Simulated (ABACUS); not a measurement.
**MnO under changes of volume**

One of the cells (13.255 Å³/atom); the others are scaled copies at fixed shape and fractional positions:

```
Mn O
1.0
     3.37170    0.00000    0.00000
    -1.68585    2.91998    0.00000
     0.00000    0.00000    5.38550
Mn O
2 2
Direct
  0.66667 0.33333 0.51096
  0.33333 0.66667 0.01096
  0.66667 0.33333 0.87547
  0.33333 0.66667 0.37547
```

Measurements of this composition are mostly on another form, of space group No. 225.

| Quantity | Value |
| --- | --- |
| Program | ABACUS 3.10.1 |
| Functional | PBEsol |
| Potentials or basis | PseudoDojo NC SR 0.4.1 PBEsol standard |
| Cutoff | 1320 eV |
| Density cutoff | 5279 eV |
| Basis | plane waves |
| k mesh | 9 × 9 × 5 |
| Occupations | fermi-dirac, width 0.05 eV |
| Spin | collinear spin, ferromagnetic start |
| Starting moments | [4.0, 4.0, 0.0, 0.0] μB |

```tsv
volume (Å³/atom)	energy over the lowest point (meV/atom)	pressure (GPa)	moment (μB per cell)	largest force (eV/Å)
12.460	?	?	?	?
12.725	11.78	6.3	9.97	0.709
12.990	3.49	3.4	9.99	0.657
13.255	0.00	0.7	9.99	0.602
13.521	0.88	-1.8	10.00	0.553
13.786	5.66	-4.0	10.00	0.507
14.051	13.94	-6.0	10.00	0.463
```

Q: What does the run at 12.460 Å³/atom give?

A: Energy over the lowest point 25.16 meV/atom; pressure 9.4 GPa; moment 9.92 μB per cell; largest force 0.769 eV/Å.

Worked out: A Birch-Murnaghan fit of order 3 (a polynomial in V^(-2/3)) to the other rows has its minimum at 13.33 Å³/atom with B0 = V·E''(V) = 128 GPa and B' = 4.3 at fixed shape and positions, which overstates the stiffness. It gives 25.45 meV/atom at 12.460 Å³/atom, against the run's 25.16, and -dE/dV = 10.0 GPa, against 9.4. A parabola through the other rows of the moment, of slope 0.0676 μB per Å³/atom there, extrapolates to 9.96 μB, against the run's 9.92.

Energies are extrapolated to zero smearing.

Caveats: only a ferromagnetic start was run, and an antiferromagnetic order may lie lower in energy.

Timing: 7 timed runs behind this (PBEsol equation of state; inputs of 4 atoms) took 47 to 56 s of wall time each (median 51 s), on 4 MPI ranks of Intel Xeon 6975P-C (Granite Rapids). Launch command: `OMP_NUM_THREADS=1 mpirun -np 4 abacus > log`. The hosts were shared with other jobs.
